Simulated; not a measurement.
# GeS2 at several levels of theory

One geometry, relaxed with PBE+D3(BJ), and single points on it; plane waves with PAW potentials, scalar-relativistic unless the row names spin-orbit coupling. No spin polarisation. Meshes are on the primitive cell of 6 atoms. Gaps are the least over mesh and band path; pressure is positive in compression. Smearing is Gaussian, 0.02 eV.

```cif
data_structure
_symmetry_space_group_name_H-M 'P 1'
_symmetry_Int_Tables_number 1
_cell_length_a 3.4858
_cell_length_b 3.4858
_cell_length_c 10.8433
_cell_angle_alpha 90.000
_cell_angle_beta 90.000
_cell_angle_gamma 90.000
_cell_volume 131.75
loop_
_atom_site_label
_atom_site_type_symbol
_atom_site_fract_x
_atom_site_fract_y
_atom_site_fract_z
_atom_site_occupancy
Ge1 Ge 0.00000 0.00000 0.50000 1
Ge2 Ge 0.50000 0.50000 0.00000 1
S1 S 0.00000 0.50000 0.86866 1
S2 S 0.00000 0.50000 0.36866 1
S3 S 0.50000 0.00000 0.63134 1
S4 S 0.50000 0.00000 0.13134 1
```

```csv
level,cutoff (eV),k mesh,gap (eV),pressure (GPa),rough cost with bands (core-min)
PBE+D3(BJ),420,8×8×4,1.05,0.0,2.1
r2SCAN,500,8×8×4,1.45,-0.2,2.8
PBE+D3(BJ) with spin-orbit coupling,420,8×8×4,1.05,0.0,2.8
LDA,420,8×8×4,0.82,-2.5,2.3
```

This form isn't the usual stable structure of the compound.

Hardware for the timed runs behind this: one thread of Intel Xeon Platinum 8259CL (Skylake/Cascade Lake). The hosts were shared with other jobs. The program was a development build.
